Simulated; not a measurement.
## Si$_{2}$Mo: an elastic constant from a strain scan

Level of theory: DFT PBEsol, scalar-relativistic, plane waves, PAW. The runs took a 420 eV cutoff, a Γ-centred 20×20×20 mesh and Gaussian smearing (0.15 eV). No spin polarisation. Energies are free energies at this smearing, counted from the undisturbed cell; pressure is positive in compression.

The undisturbed cell (relaxed at this level):

```
CELL_PARAMETERS angstrom
-1.59504 1.59504 3.91069
1.59504 -1.59504 3.91069
1.59504 1.59504 -3.91069
ATOMIC_POSITIONS crystal
Si 0.33506 0.33506 0.00000
Si 0.66494 0.66494 0.00000
Mo 0.00000 0.00000 0.00000
```

The cell is strained by ε times the Voigt pattern (0, 0, 1, 0, 0, 0) (xx, yy, zz, yz, xz, xy; engineering shear) with fractional coordinates fixed. The cell holds 3 atoms in V0 = 39.80 Å³. The stress column is τ = (1/V0) dE/dε, got from the stress tensor σ (compression positive) at each point as −det(1 + εP) σ : P(1 + εP)⁻¹, with P the pattern as a tensor.

| ε | ΔE (meV/atom) | τ (GPa) |
| --- | --- | --- |
| -0.0600 | 93.355 | -40.989 |
| -0.0450 | 50.188 | -28.771 |
| -0.0300 | 21.310 | -17.953 |
| -0.0150 | 5.073 | -8.391 |
| 0.0000 | 0.000 | 0.043 |
| 0.0150 | 4.761 | 7.462 |
| 0.0300 | 18.148 | 13.942 |
| 0.0450 | 39.017 | 19.518 |
| 0.0525 | 51.915 | 21.992 |
| 0.0600 | ? | ? |

Problem. Which combination of elastic constants does this scan measure, and how large is it?

Solution. For small ε, τ = τ0 + Kε with K = pᵀCp, which for this pattern is C33 in the Cartesian frame shown. The parabola through τ at ε = -0.0150, 0 and 0.0150 has slope K = 528 GPa at zero. The energies per cell, E = NΔE, of the same two points give K = 2[E(ε₊)/ε₊ − E(ε₋)/ε₋]/[(ε₊ − ε₋)V0] = 528 GPa, in agreement. These are clamped-ion values.

Problem. Predict the withheld row at ε = 0.0600 from the harmonic law, and compare.

Solution. ΔE = V0(τ0 ε + Kε²/2)/N = 78.974 meV/atom and τ = 31.75 GPa. The calculation gives 66.292 meV/atom and 24.28 GPa: the energy lies 16 % below the harmonic value, as bonds soften when stretched.

Forces appear on the atoms along this scan, and letting them relax would lower the energy and soften the response. In a metal these slopes depend on the k mesh and the smearing.

Cost: 10 runs of about 3 core-minutes in all, on Intel Xeon Platinum 8488C (Sapphire Rapids) (shared hosts).